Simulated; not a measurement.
SrFeO3:

```
CELL_PARAMETERS angstrom
3.82881 0.00000 0.00000
0.00000 3.82881 0.00000
0.00000 0.00000 3.82881
ATOMIC_POSITIONS crystal
Sr 0.00000 0.00000 0.00000
Fe 0.50000 0.50000 0.50000
O 0.50000 0.50000 0.00000
O 0.50000 0.00000 0.50000
O 0.00000 0.50000 0.50000
```

The cell is a database's computed one.

Base run:

```yaml
Program: an electronic-structure code
Functional: PBEsol
Potentials_or_basis: built-in PAW
Cutoff: "420 eV (not typed: the program's choice for these potentials)"
k_mesh: 5 × 5 × 5
Occupations: fermi-dirac, width 0.05 eV
Spin: collinear spin, ferromagnetic start
Starting_moments: "[0.0, 3.0, 0.0, 0.0, 0.0] μB"
Hubbard_terms: Fe d U = 6 eV
```

Its results: band gap on the k mesh none (metal or under the smearing width); pressure 4.2 GPa; net moment 4.10 μB per cell; site moments Sr +0.01; Fe +3.58; O +0.04 μB.

Task: After a change of settings the same cell gave: band gap on the k mesh none (metal or under the smearing width); pressure -0.1 GPa; net moment 3.99 μB per cell; site moments Sr +0.01; Fe +3.26; O +0.11 μB. Which change was it?
A. hubbard terms from Fe d U = 6 eV to none; hubbard projectors from ortho-atomic (the default) to none
B. functional from PBEsol to r2SCAN; cutoff from 420 eV (not typed: the program's choice for these potentials) to 500 eV (not typed: the program's choice for these potentials); hubbard terms from Fe d U = 6 eV to none; hubbard projectors from ortho-atomic (the default) to none
C. functional from PBEsol to revPBE; hubbard terms from Fe d U = 6 eV to none; hubbard projectors from ortho-atomic (the default) to none
D. hubbard terms from Fe d U = 6 eV to Fe d U = 3 eV

Result: D.

Caveats: the magnetic or orbital state may not be the lowest; a cell with one magnetic atom can't hold antiferromagnetic order, which such compounds often take; the PAW data sets come from PBE, with cores solved anew for the run's functional, which leaves a small shift of forces and pressure.

Runs at the PBE level aren't shown here.

Run times: 10 timed runs behind this (inputs of 5 atoms) took 2.1 to 28 s of wall time each (median 7.6 s), on 2 threads of Intel Xeon Platinum 8259CL (Skylake/Cascade Lake). Of these: PBEsol single point, 2.1 s; revPBE band structure, 8.8 s; PBEsol+U single point (6 runs), 3.2 to 28 s each; r2SCAN band structure, 13 s. Launch command: `dft run input.yaml --threads 2 --pin off --max-ram 5632MiB --backend cpu --events-out ev --progress --plain --runs-dir out`. The times give a sense of scale, and aren't a controlled comparison. The hosts were shared, and the program was a development build.
